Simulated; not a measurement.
Input and command of a calculation (plane waves; scalar-relativistic PAW potentials unless the input names others):

```yaml
crystal:
  lattice:
    - [3.5987746934, 0.0, 0.0]
    - [-1.7993873467, 3.116630307, 0.0]
    - [0.0, 0.0, 26.0189521227]
  atoms:
    - { symbol: O, position: [0.6666666667, 0.3333333333, 0.2717999706] }
    - { symbol: O, position: [0.0, 0.0, 0.3342112042] }
    - { symbol: Zr, position: [0.6666666667, 0.3333333333, 0.3425987441] }
    - { symbol: O, position: [0.3333333333, 0.6666666667, 0.3934902999] }
    - { symbol: O, position: [0.6666666667, 0.3333333333, 0.4598887882] }
    - { symbol: Zr, position: [0.3333333333, 0.6666666667, 0.4670093403] }
    - { symbol: O, position: [0.0, 0.0, 0.5176791129] }
    - { symbol: O, position: [0.3333333333, 0.6666666667, 0.5838864438] }
    - { symbol: Zr, position: [0.0, 0.0, 0.5911019883] }
    - { symbol: O, position: [0.6666666667, 0.3333333333, 0.6434270224] }
    - { symbol: O, position: [0.0, 0.0, 0.7343175401] }
    - { symbol: Zr, position: [0.6666666667, 0.3333333333, 0.7170558321] }
basis:
  ecutwfc: 500
kpoints:
  mp_grid: { grid: [9, 9, 1] }
hamiltonian:
  xc: PBE-sol
scf:
  occupations: { method: gaussian, width: 0.05 }
  max_iter: 100
output:
  forces: true
  eigenvalues: true
efield:
  axis: 3
  dipole_correction: true
  ramp_width: 0.04
```

```bash
dft run input.yaml --threads 1 --pin off --max-ram 2560MiB --backend cpu --events-out ev --progress --plain --runs-dir out
```

Question: What is wrong with this input?

Answer: The program refuses it, because of an unknown functional (hamiltonian.xc: "r2scan" → "PBE-sol"; the functional meant is spelt pbesol). With the sound run's settings it is accepted.

Abridged log:
```
Error: YAML parse error: error: line 24 column 7: hamiltonian.xc: unknown variant `PBE-sol`, expected one of `lda`, `lda-pw`, `pw92`, `pbe`, `pbesol`, `rpbe`, `revpbe`, `blyp`, `pbe0`, `revpbe0`, `b3lyp`, `b3lyp5`, `hse06`, `wpbeh`, `hiss`, `lc_wpbe`, `cam_b3lyp`, `hf`, `r2scan`, `r2scanh`, `r2scan0`, `r2scan50`
  --> <input>:24:7
   |
22 |   mp_grid: { grid: [9, 9, 1] }
23 | hamiltonian:
24 |   xc: PBE-sol
   |       ^ hamiltonian.xc: unknown variant `PBE-sol`, expected one of `lda`, `lda-pw`, `pw92`, `pbe`, `pbesol`, `rpbe`, `revpbe`, `blyp`, `pbe0`, `revpbe0`, `b3lyp`, `b3lyp5`, `hse06`, `wpbeh`, `hiss`, `lc_wpbe`, `cam_b3lyp`, `hf`, `r2scan`, `r2scanh`, `r2scan0`, `r2scan50`
25 | scf:
26 |   occupations: { method: gaussian, width: 0.05 }
   |
```